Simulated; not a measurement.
# CuCl: uniaxial strain along c, part 2 of 4

A series on CuCl: uniaxial strain along c, -4.5 to +4.5 %; the lengths of a and b and the atoms relax, the angles are held. Wanted: energy, stress and any gap along the series.

DFT PBE, scalar-relativistic, plane waves, PAW. The steps go on from the part before.

### 5 The cell strained by +1.5 %

Input file input.yaml:

```yaml
crystal:
  lattice:
    - [3.8038758806, 0.0, 0.0]
    - [-1.9019379403, 3.2942531455, 0.0]
    - [0.0, 0.0, 6.4184292343]
  atoms:
    - { symbol: Cu, position: [0.6666666667, 0.3333333333, 0.8719535175] }
    - { symbol: Cu, position: [0.3333333333, 0.6666666667, 0.3719535175] }
    - { symbol: Cl, position: [0.6666666667, 0.3333333333, 0.5030464825] }
    - { symbol: Cl, position: [0.3333333333, 0.6666666667, 0.0030464825] }
basis:
  ecutwfc: 420
kpoints:
  mp_grid: { grid: [12, 12, 6] }
hamiltonian:
  xc: pbe
scf:
  occupations: { method: gaussian, width: 0.02 }
output:
  forces: true
  stress: true
  eigenvalues: true
relax:
  adjacent_minimum: "off"
  f_tol: 0.008
  max_steps: 40
  cell: { stress_tol: 0.015, fix: [c, angles] }
```

Launch:

```sh
dft run input.yaml --threads 1 --pin off --max-ram 2560MiB --backend cpu --events-out ev --progress --plain --runs-dir out
```

Log:

```text
Warning: crystal.symmetry: narrowed to the stabiliser of the fixed cell quantities (relax.cell.fix) — unitary ops 12 → 4. The narrowing is safe, since a smaller group never makes results wrong: the run goes on under it, on as many k-points as the starting group would need, or more. Excluded: 8 operations that would move a fixed cell quantity at a test strain (relax.cell.fix fixes c, alpha, beta, gamma). The cell can leave their symmetry as it relaxes.
Warning: RAYON_NUM_THREADS=1 ignored (pool sized by the plan → 1); use --threads N
[... 9 set-up lines as earlier in the session ...]
Crystal: 4 atoms, lattice volume = 80.429 Å³
Basis set: ecut = 420 eV, 1557 PW (Γ), exchange–correlation on 54×54×90 points (8 copies of the dense FFT grid, shifted against one another)
Bands: 32, of which v1, the nominal top of the filled ones, is band 26 counted from 1 (25 counted from 0)
[... 1 set-up line as earlier in the session ...]
k-points: 172 of 864 (time reversal used)
[... 8 set-up lines as earlier in the session ...]
SCF iter   1: F=—  HF=-15410.850765 eV  |F-HF|=—  |Δ(HF+E_count)|=         —  Δρ=8.76e-4  dr2=3.52e-4  ethr=1.77e-3  ⟨swp⟩=6.6  Hψ=24159  notcnv=0
preconditioner: auto → Resta (q_TF=auto, 2.537 Å⁻¹)  ε∞=7.7  [insulator: Δε(μ)=0.528 eV  Ē_g=9.577 eV  σ=0.020 eV  W_gap=1.00  n_scr=22 (ndim 8)  ℏωp=24.8 eV  f_vac=0.148  D(μ)=0.00/eV (n_scr^D=0)  ε∞_Penn≈7.7]
SCF iter   2: F=—  HF=-15410.851106 eV  |F-HF|=—  |Δ(HF+E_count)|=   3.42e-4  Δρ=6.17e-4  dr2=1.86e-4  ethr=6.77e-7  ⟨swp⟩=2.9  Hψ=12967  notcnv=0  defer=102
SCF iter   3: F=—  HF=-15410.851077 eV  |F-HF|=—  |Δ(HF+E_count)|=   2.87e-5  Δρ=3.33e-4  dr2=6.63e-5  ethr=3.58e-7  ⟨swp⟩=3.0  Hψ=9637  notcnv=0  defer=102
SCF iter   4: F=—  HF=-15410.851108 eV  |F-HF|=—  |Δ(HF+E_count)|=   3.10e-5  Δρ=1.14e-4  dr2=1.14e-5  ethr=1.27e-7  ⟨swp⟩=2.0  Hψ=7334  notcnv=0  defer=102
SCF iter   5: F=—  HF=-15410.851116 eV  |F-HF|=—  |Δ(HF+E_count)|=   7.36e-6  Δρ=5.36e-5  dr2=2.50e-6  ethr=2.18e-8  ⟨swp⟩=2.0  Hψ=7505  notcnv=0  defer=102
SCF iter   6: F=—  HF=-15410.851117 eV  |F-HF|=—  |Δ(HF+E_count)|=   1.70e-6  Δρ=1.38e-5  dr2=1.54e-7  ethr=4.81e-9  ⟨swp⟩=2.0  Hψ=7919  notcnv=0  defer=102
SCF iter   7: F=-15410.851118 eV  HF=-15410.851118 eV  |F-HF|=2.58e-9  |Δ(HF+E_count)|=   1.69e-7  Δρ=6.89e-6  dr2=2.26e-8  ethr=1.92e-10  ⟨swp⟩=7.2  Hψ=23910  notcnv=0
SCF 1 converged in 7 iterations: F = -15410.851118 eV  dr2 = 2.26e-8
relax step   1: F+E_penalty+E_count = -15410.85111763 eV  Δ(F+E_penalty+E_count) = +0.000e0 eV  max|allowed force component| = 5.664e-2 eV/Å  Δτ_max = 0.0000 Å  P = -0.384 GPa  Ω = 80.429 Å³  fix = [c, alpha, beta, gamma]  reactions: c -1.324 GPa; gamma -0.000 GPa/rad  (7 SCF iters, dr2 threshold 1.00e-7 eV, accepted)
[... 10 lines left out ...]
relax step   2: F+E_penalty+E_count = -15410.85150157 eV  Δ(F+E_penalty+E_count) = -3.839e-4 eV  max|allowed force component| = 5.312e-2 eV/Å  Δτ_max = 0.0018 Å  P = -0.371 GPa  Ω = 80.393 Å³  energy of the carried Pulay correction = +1.210e-5 eV  fix = [c, alpha, beta, gamma]  reactions: c -1.283 GPa; gamma -0.000 GPa/rad  (4 SCF iters, dr2 threshold 2.01e-7 eV, accepted)
[... 20 lines left out ...]
relax step   4: F+E_penalty+E_count = -15410.85376238 eV  Δ(F+E_penalty+E_count) = -6.507e-4 eV  max|allowed force component| = 3.267e-4 eV/Å  Δτ_max = 0.0058 Å  P = -0.244 GPa  Ω = 80.087 Å³  energy of the carried Pulay correction = +1.165e-4 eV  fix = [c, alpha, beta, gamma]  reactions: c -0.730 GPa; gamma -0.000 GPa/rad  (5 SCF iters, dr2 threshold 1.77e-7 eV, accepted)
[... 12 lines left out ...]
relax step   5: F+E_penalty+E_count = -15410.85363877 eV  Δ(F+E_penalty+E_count) = +1.236e-4 eV  max|allowed force component| = 4.314e-4 eV/Å  Δτ_max = 0.0000 Å  P = -0.243 GPa  Ω = 80.087 Å³  fix = [c, alpha, beta, gamma]  reactions: c -0.729 GPa; gamma -0.000 GPa/rad  stress off target by 2.07e-4 GPa on what of the cell is left free  SCF on the basis re-selected at this cell (its energy is not comparable with the rows above)  (8 SCF iters)
[... 1 line left out ...]
SCF converged after 8 iterations
Free energy (F): -15410.853639 eV
Harris-Foulkes:  -15410.853639 eV  (|F-HF|=5.46e-12)
Internal energy: -15410.853639 eV  (E = F + TS)
E sigma→0 (E₀):  -15410.853639 eV
Fermi energy:    7.495714 eV
--- Per-component energies (eV) ---
  E_band       = -1043.010173
  E_kinetic    = 923.572894
  E_local      = -11777.052777  (includes V_loc(G=0)·N_el)
  E_nonlocal   = 873.782595
  E_hartree    = 5180.476915
  E_xc         = -387.605396
  E_vxc        = -467.584353  (∫ρ·V_xc dr)
  E_paw        = -4676.480551  (= ΣΔE_a)
  E_vpaw       = -956.683018  (= ΣTr[D̂ρ^β])
  E_aug_tail   = 0.000785  (compensation charges beyond the density's cutoff)
  E_ewald      = -5547.548104
  E_smearing   = -0.000000  (= −TS)
  E_closure    = -0.000000  (closes the sum)
  Σ components = -15410.853639   (vs F -15410.853639, Δ=0.00e0)
--- Forces (eV/Å), atoms counted from 1 ---
  atom   1  Cu    -0.00000029     0.00000017     0.00043140
  atom   2  Cu     0.00000029    -0.00000017     0.00043140
  atom   3  Cl    -0.00000044     0.00000025    -0.00043146
  atom   4  Cl     0.00000044    -0.00000025    -0.00043146
  max |Σ_I F_I| component: 1.28e-7 eV/Å
--- Stress (GPa, compression-positive) ---
        0.000206       0.000002      -0.000000
        0.000002       0.000209       0.000000
       -0.000000       0.000000      -0.728667
  P = ⅓ Tr σ = -0.2428 GPa (-2.428 kbar)
--- Band table (eV; the first three rows and the last of 172) ---
[... 4 lines left out ...]
--- Relaxed structure (4 steps of the walk, 4 accepted, 1 SCFs on fresh bases) ---
  F+E_penalty+E_count = -15410.85363877 eV   max|allowed force component| = 4.314e-4 eV/Å   (the final SCF, on the basis selected at the relaxed cell)
  cell:  # Å, volume = 80.0874 Å³
    - [3.7957922367979497, 5.3235353928398577e-20, 5.5408006380210395e-130]
    - [-1.8978961183989749, 3.287252504554782, -5.0160336720314076e-132]
    - [9.349210624238992e-130, 5.300038295674305e-130, 6.4184292343]
  atoms:
    - { symbol: Cu, position: [0.66666668463533, 0.33333331536467, 0.8685974735199087] }
    - { symbol: Cu, position: [0.33333331536467004, 0.66666668463533, 0.3685974735199085] }
    - { symbol: Cl, position: [0.6666666850442117, 0.3333333149557882, 0.5064025264800914] }
    - { symbol: Cl, position: [0.3333333149557882, 0.6666666850442116, 0.006402526480091447] }
```

It took 6.2 min on 1 thread of Arm Neoverse N1, shared host; peak memory 0.59 GiB.

Step by step:

```
step  energy from step 1 (eV/cell)  largest force component (eV/Å)  pressure (GPa)  volume (Å³)
   1                        0.0000                          0.0566           -0.38        80.43
   2                       -0.0004                          0.0531           -0.37        80.39
   3                       -0.0020                          0.0290           -0.39        80.35
   4                       -0.0026                          0.0003           -0.24        80.09
   5                       -0.0025                          0.0004           -0.24        80.09
```

Step 1 is the start. Step 5 repeats the geometry before it on a plane-wave basis chosen anew for that cell, so its energy need not be comparable with the rows above.

|  | before | after | change |
| --- | --- | --- | --- |
| a (Å) | 3.804 | 3.796 | -0.2 % |
| b (Å) | 3.804 | 3.796 | -0.2 % |
| c (Å) | 6.418 | 6.418 | 0.0 % |
| volume (Å³/atom) | 20.11 | 20.02 | -0.4 % |
| shortest distance (Å) | 2.352 | 2.325 | -1.2 % |
| space group (0.01 Å) | P6_3mc | P6_3mc | same |

### 6 Changing settings: xc_grid 2, preconditioner ldos

Input file input.yaml:

```yaml
crystal:
  lattice:
    - [3.7957922368, 0.0, 0.0]
    - [-1.8978961184, 3.2872525046, 0.0]
    - [0.0, 0.0, 6.4184292343]
  atoms:
    - { symbol: Cu, position: [0.6666666846, 0.3333333154, 0.8685974735] }
    - { symbol: Cu, position: [0.3333333154, 0.6666666846, 0.3685974735] }
    - { symbol: Cl, position: [0.666666685, 0.333333315, 0.5064025265] }
    - { symbol: Cl, position: [0.333333315, 0.666666685, 0.0064025265] }
basis:
  ecutwfc: 420
  xc_grid: 2
kpoints:
  mp_grid: { grid: [12, 12, 6] }
hamiltonian:
  xc: pbe
scf:
  occupations: { method: gaussian, width: 0.02 }
  mixing: { preconditioner: ldos }
output:
  forces: true
  eigenvalues: true
  stress: true
```

Launch:

```sh
dft run input.yaml --threads 1 --pin off --max-ram 2560MiB --backend cpu --events-out ev --progress --plain --runs-dir out
```

Log, shortened:

```text
Warning: RAYON_NUM_THREADS=1 ignored (pool sized by the plan → 1); use --threads N
[...]
[... 4 set-up lines as earlier in the session ...]
[...]
Crystal: 4 atoms, lattice volume = 80.087 Å³
[...]
--- Forces (eV/Å), atoms counted from 1 ---
  atom   1  Cu     0.00000000    -0.00000000     0.00041019
  atom   2  Cu     0.00000000     0.00000000     0.00041019
  atom   3  Cl     0.00000000     0.00000000    -0.00042443
  atom   4  Cl     0.00000000    -0.00000000    -0.00042443
[...]
--- Stress (GPa, compression-positive) ---
        0.000113       0.000000       0.000000
        0.000000       0.000113      -0.000000
        0.000000      -0.000000      -0.728772
  P = ⅓ Tr σ = -0.2428 GPa (-2.428 kbar)
--- Band table (eV; the first three rows and the last of 76) ---
[...]
```

It took 30 s on 1 thread of Arm Neoverse N1, shared host; peak memory 0.4 GiB.

```tsv
run	ending	energy change	pressure (GPa)	gap (eV)	force (eV/Å)	cycles	time
step 5	converged	0	-0.2	0.56	0.00	-	6.2 min
variant	converged	0.0 meV/atom	-0.2	0.56	0.00	6	30 s
```

With the changed mixing the energy agrees within 0.5 meV/atom.

### 7 Seeking the band edges at +1.5 %

Input file input.yaml:

```yaml
crystal:
  lattice:
    - [3.7957922368, 0.0, 0.0]
    - [-1.8978961184, 3.2872525046, 0.0]
    - [0.0, 0.0, 6.4184292343]
  atoms:
    - { symbol: Cu, position: [0.6666666846, 0.3333333154, 0.8685974735] }
    - { symbol: Cu, position: [0.3333333154, 0.6666666846, 0.3685974735] }
    - { symbol: Cl, position: [0.666666685, 0.333333315, 0.5064025265] }
    - { symbol: Cl, position: [0.333333315, 0.666666685, 0.0064025265] }
basis:
  ecutwfc: 420
kpoints:
  mp_grid: { grid: [12, 12, 6] }
  band_path: { path: [VBM, CBM], npoints: 2 }
hamiltonian:
  xc: pbe
scf:
  occupations: { method: gaussian, width: 0.02 }
output:
  forces: true
  stress: true
  eigenvalues: true
checkpoint:
  read: start.run
  write: ck
  compress: false
  write_wavefunctions: false
  write_every: 100000
```

Launch:

```sh
dft run input.yaml --threads 1 --pin off --max-ram 2560MiB --backend cpu --events-out ev --progress --plain --runs-dir out
```

Log, shortened:

```text
[...]
SCF converged after 3 iterations
Free energy (F): -15410.853639 eV
[...]
E sigma→0 (E₀):  -15410.853639 eV
Fermi energy:    7.495715 eV
[...]
--- Forces (eV/Å), atoms counted from 1 ---
  atom   1  Cu     0.00000000    -0.00000000     0.00043125
  atom   2  Cu    -0.00000000     0.00000000     0.00043125
  atom   3  Cl     0.00000000     0.00000000    -0.00043110
  atom   4  Cl     0.00000000    -0.00000000    -0.00043110
[...]
--- Stress (GPa, compression-positive) ---
        0.000188       0.000000       0.000000
       -0.000000       0.000188      -0.000000
        0.000000       0.000000      -0.728688
  P = ⅓ Tr σ = -0.2428 GPa (-2.428 kbar)
--- Band table (eV; the first three rows and the last of 76) ---
[...]
```

Wall time 43 s (1 thread of Arm Neoverse N1, shared host); peak memory 0.4 GiB.

Valence top (0.000, 0.000, 0.000), conduction bottom (0.000, 0.000, 0.000) in fractional k; the gap is 0.561 eV.

### 8 Strain -3.0 %

Input file input.yaml:

```yaml
crystal:
  lattice:
    - [3.8468305643, 0.0, 0.0]
    - [-1.9234152822, 3.3314529928, 0.0]
    - [0.0, 0.0, 6.1338683323]
  atoms:
    - { symbol: Cu, position: [0.6666666544, 0.3333333456, 0.8751800205] }
    - { symbol: Cu, position: [0.3333333456, 0.6666666544, 0.3751800205] }
    - { symbol: Cl, position: [0.6666666724, 0.3333333276, 0.4998199795] }
    - { symbol: Cl, position: [0.3333333276, 0.6666666724, -0.0001800205] }
basis:
  ecutwfc: 420
kpoints:
  mp_grid: { grid: [12, 12, 6] }
hamiltonian:
  xc: pbe
scf:
  occupations: { method: gaussian, width: 0.02 }
output:
  forces: true
  stress: true
  eigenvalues: true
relax:
  adjacent_minimum: "off"
  f_tol: 0.008
  max_steps: 40
  cell: { stress_tol: 0.015, fix: [c, angles] }
```

Launch:

```sh
dft run input.yaml --threads 1 --pin off --max-ram 2560MiB --backend cpu --events-out ev --progress --plain --runs-dir out
```

Log:

```text
Warning: crystal.symmetry: narrowed to the stabiliser of the fixed cell quantities (relax.cell.fix) — unitary ops 12 → 4. The narrowing is safe, since a smaller group never makes results wrong: the run goes on under it, on as many k-points as the starting group would need, or more. Excluded: 8 operations that would move a fixed cell quantity at a test strain (relax.cell.fix fixes c, alpha, beta, gamma). The cell can leave their symmetry as it relaxes.
Warning: RAYON_NUM_THREADS=1 ignored (pool sized by the plan → 1); use --threads N
[... 9 set-up lines as earlier in the session ...]
Crystal: 4 atoms, lattice volume = 78.609 Å³
Basis set: ecut = 420 eV, 1545 PW (Γ), exchange–correlation on 54×54×90 points (8 copies of the dense FFT grid, shifted against one another)
Bands: 32, of which v1, the nominal top of the filled ones, is band 26 counted from 1 (25 counted from 0)
[... 1 set-up line as earlier in the session ...]
k-points: 172 of 864 (time reversal used)
[... 8 set-up lines as earlier in the session ...]
SCF iter   1: F=—  HF=-15410.842124 eV  |F-HF|=—  |Δ(HF+E_count)|=         —  Δρ=6.57e-4  dr2=2.38e-4  ethr=1.77e-3  ⟨swp⟩=6.8  Hψ=24474  notcnv=0
preconditioner: auto → Resta (q_TF=auto, 2.547 Å⁻¹)  ε∞=7.7  [insulator: Δε(μ)=0.604 eV  Ē_g=9.697 eV  σ=0.020 eV  W_gap=1.00  n_scr=22 (ndim 8)  ℏωp=25.1 eV  f_vac=0.138  D(μ)=0.00/eV (n_scr^D=0)  ε∞_Penn≈7.7]
SCF iter   2: F=—  HF=-15410.842358 eV  |F-HF|=—  |Δ(HF+E_count)|=   2.34e-4  Δρ=5.17e-4  dr2=1.44e-4  ethr=4.58e-7  ⟨swp⟩=3.0  Hψ=13012  notcnv=0  defer=75
SCF iter   3: F=—  HF=-15410.842362 eV  |F-HF|=—  |Δ(HF+E_count)|=   4.44e-6  Δρ=3.67e-4  dr2=7.50e-5  ethr=2.77e-7  ⟨swp⟩=3.0  Hψ=9590  notcnv=0  defer=75
SCF iter   4: F=—  HF=-15410.842385 eV  |F-HF|=—  |Δ(HF+E_count)|=   2.26e-5  Δρ=8.33e-5  dr2=5.79e-6  ethr=1.44e-7  ⟨swp⟩=2.0  Hψ=7916  notcnv=0  defer=75
SCF iter   5: F=—  HF=-15410.842387 eV  |F-HF|=—  |Δ(HF+E_count)|=   2.22e-6  Δρ=4.12e-5  dr2=1.69e-6  ethr=1.11e-8  ⟨swp⟩=2.7  Hψ=7875  notcnv=0  defer=75
SCF iter   6: F=—  HF=-15410.842389 eV  |F-HF|=—  |Δ(HF+E_count)|=   1.67e-6  Δρ=1.18e-5  dr2=1.12e-7  ethr=3.25e-9  ⟨swp⟩=2.0  Hψ=7859  notcnv=0  defer=75
SCF iter   7: F=-15410.842389 eV  HF=-15410.842389 eV  |F-HF|=7.87e-9  |Δ(HF+E_count)|=   1.34e-7  Δρ=2.40e-6  dr2=4.67e-9  ethr=1.92e-10  ⟨swp⟩=7.1  Hψ=23994  notcnv=0
SCF 1 converged in 7 iterations: F = -15410.842389 eV  dr2 = 4.67e-9
relax step   1: F+E_penalty+E_count = -15410.84238892 eV  Δ(F+E_penalty+E_count) = +0.000e0 eV  max|allowed force component| = 7.086e-2 eV/Å  Δτ_max = 0.0000 Å  P = +0.893 GPa  Ω = 78.609 Å³  fix = [c, alpha, beta, gamma]  reactions: c +2.370 GPa; gamma -0.000 GPa/rad  (7 SCF iters, dr2 threshold 1.00e-7 eV, accepted)
[... 11 lines left out ...]
relax step   2: F+E_penalty+E_count = -15410.84307766 eV  Δ(F+E_penalty+E_count) = -6.887e-4 eV  max|allowed force component| = 6.327e-2 eV/Å  Δτ_max = 0.0024 Å  P = +0.779 GPa  Ω = 78.773 Å³  energy of the carried Pulay correction = -5.761e-5 eV  fix = [c, alpha, beta, gamma]  reactions: c +2.217 GPa; gamma -0.000 GPa/rad  (4 SCF iters, dr2 threshold 3.14e-7 eV, accepted)
[... 20 lines left out ...]
relax step   4: F+E_penalty+E_count = -15410.84516381 eV  Δ(F+E_penalty+E_count) = +1.415e-5 eV  max|allowed force component| = 5.872e-4 eV/Å  Δτ_max = 0.0006 Å  P = +0.486 GPa  Ω = 79.163 Å³  energy of the carried Pulay correction = -1.943e-4 eV  fix = [c, alpha, beta, gamma]  reactions: c +1.494 GPa; gamma -0.000 GPa/rad  (5 SCF iters, dr2 threshold 2.55e-8 eV, accepted)
[... 22 lines left out ...]
relax step   6: F+E_penalty+E_count = -15410.84535401 eV  Δ(F+E_penalty+E_count) = -1.813e-4 eV  max|allowed force component| = 1.349e-6 eV/Å  Δτ_max = 0.0000 Å  P = +0.499 GPa  Ω = 79.141 Å³  fix = [c, alpha, beta, gamma]  reactions: c +1.499 GPa; gamma +0.000 GPa/rad  stress off target by 1.71e-3 GPa on what of the cell is left free  SCF on the basis re-selected at this cell (its energy is not comparable with the rows above)  (8 SCF iters)
[... 1 line left out ...]
SCF converged after 8 iterations
Free energy (F): -15410.845354 eV
Harris-Foulkes:  -15410.845354 eV  (|F-HF|=3.64e-12)
Internal energy: -15410.845354 eV  (E = F + TS)
E sigma→0 (E₀):  -15410.845354 eV
Fermi energy:    7.704114 eV
--- Per-component energies (eV) ---
  E_band       = -1036.376082
  E_kinetic    = 924.106747
  E_local      = -11748.968444  (includes V_loc(G=0)·N_el)
  E_nonlocal   = 873.481174
  E_hartree    = 5169.517238
  E_xc         = -387.915105
  E_vxc        = -468.013384  (∫ρ·V_xc dr)
  E_paw        = -4676.139137  (= ΣΔE_a)
  E_vpaw       = -956.017493  (= ΣTr[D̂ρ^β])
  E_aug_tail   = 0.000753  (compensation charges beyond the density's cutoff)
  E_ewald      = -5564.928581
  E_smearing   = -0.000000  (= −TS)
  E_closure    = -0.000000  (closes the sum)
  Σ components = -15410.845354   (vs F -15410.845354, Δ=0.00e0)
--- Forces (eV/Å), atoms counted from 1 ---
  atom   1  Cu     0.00000001    -0.00000001    -0.00000129
  atom   2  Cu    -0.00000001     0.00000001    -0.00000129
  atom   3  Cl    -0.00000000     0.00000000     0.00000140
  atom   4  Cl     0.00000000    -0.00000000     0.00000140
  max |Σ_I F_I| component: 2.21e-7 eV/Å
--- Stress (GPa, compression-positive) ---
       -0.001706      -0.000000       0.000000
       -0.000000      -0.001706       0.000000
        0.000000       0.000000       1.499416
  P = ⅓ Tr σ = 0.4987 GPa (4.987 kbar)
--- Band table (eV; the first three rows and the last of 172) ---
[... 4 lines left out ...]
--- Relaxed structure (5 steps of the walk, 5 accepted, 1 SCFs on fresh bases) ---
  F+E_penalty+E_count = -15410.84535401 eV   max|allowed force component| = 1.349e-6 eV/Å   (the final SCF, on the basis selected at the relaxed cell)
  cell:  # Å, volume = 79.1413 Å³
    - [3.859837987936756, 2.896508497528813e-11, 6.685593371482894e-111]
    - [-1.9299189939934627, 3.342717752030962, -1.2365380423916541e-110]
    - [1.066034720755509e-110, -1.661237327585676e-110, 6.1338683323]
  atoms:
    - { symbol: Cu, position: [0.6666666577729344, 0.33333334222706545, 0.8785004636999563] }
    - { symbol: Cu, position: [0.33333334222706545, 0.6666666577729344, 0.37850046369995627] }
    - { symbol: Cl, position: [0.6666666728452046, 0.3333333271547952, 0.49649953630004373] }
    - { symbol: Cl, position: [0.3333333271547952, 0.6666666728452046, -0.0035004636999562255] }
```

It took 7.1 min on 1 thread of Arm Neoverse N1, shared host; peak memory 0.58 GiB.

Relaxation path:

```
step  E - E(step 1) (eV/cell)  largest force component (eV/Å)  pressure (GPa)  volume (Å³)
   1                   0.0000                          0.0709            0.89        78.61
   2                  -0.0007                          0.0633            0.78        78.77
   3                  -0.0028                          0.0004            0.59        79.00
   4                  -0.0028                          0.0006            0.49        79.16
   5                  -0.0028                          0.0000            0.50        79.14
   6                  -0.0030                          0.0000            0.50        79.14
```

Step 1 is the start. Step 6 repeats the geometry before it on a plane-wave basis chosen anew for that cell, so its energy need not be comparable with the rows above.

|  | before | after | change |
| --- | --- | --- | --- |
| a (Å) | 3.847 | 3.860 | +0.3 % |
| b (Å) | 3.847 | 3.860 | +0.3 % |
| c (Å) | 6.134 | 6.134 | 0.0 % |
| volume (Å³/atom) | 19.65 | 19.79 | +0.7 % |
| shortest distance (Å) | 2.302 | 2.343 | +1.8 % |
| space group (0.01 Å) | P6_3mc | P6_3mc | same |

### 9 Variant: mp_grid.grid [15, 15, 8]

Input file input.yaml:

```yaml
crystal:
  lattice:
    - [3.8598379879, 0.0, 0.0]
    - [-1.929918994, 3.342717752, 0.0]
    - [0.0, 0.0, 6.1338683323]
  atoms:
    - { symbol: Cu, position: [0.6666666578, 0.3333333422, 0.8785004637] }
    - { symbol: Cu, position: [0.3333333422, 0.6666666578, 0.3785004637] }
    - { symbol: Cl, position: [0.6666666728, 0.3333333272, 0.4964995363] }
    - { symbol: Cl, position: [0.3333333272, 0.6666666728, -0.0035004637] }
basis:
  ecutwfc: 420
kpoints:
  mp_grid: { grid: [15, 15, 8] }
hamiltonian:
  xc: pbe
scf:
  occupations: { method: gaussian, width: 0.02 }
output:
  forces: true
  eigenvalues: true
  stress: true
```

Launch:

```sh
dft run input.yaml --threads 1 --pin off --max-ram 2560MiB --backend cpu --events-out ev --progress --plain --runs-dir out
```

Log, shortened:

```text
Warning: RAYON_NUM_THREADS=1 ignored (pool sized by the plan → 1); use --threads N
[...]
[... 4 set-up lines as earlier in the session ...]
[...]
Crystal: 4 atoms, lattice volume = 79.141 Å³
[...]
--- Forces (eV/Å), atoms counted from 1 ---
  atom   1  Cu     0.00000000     0.00000000    -0.00003990
  atom   2  Cu    -0.00000000    -0.00000000    -0.00003990
  atom   3  Cl    -0.00000000    -0.00000000     0.00002691
  atom   4  Cl     0.00000000     0.00000000     0.00002691
[...]
--- Stress (GPa, compression-positive) ---
       -0.002005       0.000000       0.000000
       -0.000000      -0.002005      -0.000000
        0.000000      -0.000000       1.499102
  P = ⅓ Tr σ = 0.4984 GPa (4.984 kbar)
--- Band table (eV; the first three rows and the last of 135) ---
[...]
```

Wall time 58 s (1 thread of Arm Neoverse N1, shared host); peak memory 0.49 GiB.

```tsv
run	ending	energy change	pressure (GPa)	gap (eV)	force (eV/Å)	cycles	time
step 8	converged	0	0.5	0.57	0.00	-	7.1 min
variant	converged	0.0 meV/atom	0.5	0.57	0.00	7	58 s
```

Changing the k-point mesh leaves the energy as it was (0.0 meV/atom).

(Part 2 of 4 ends here.)
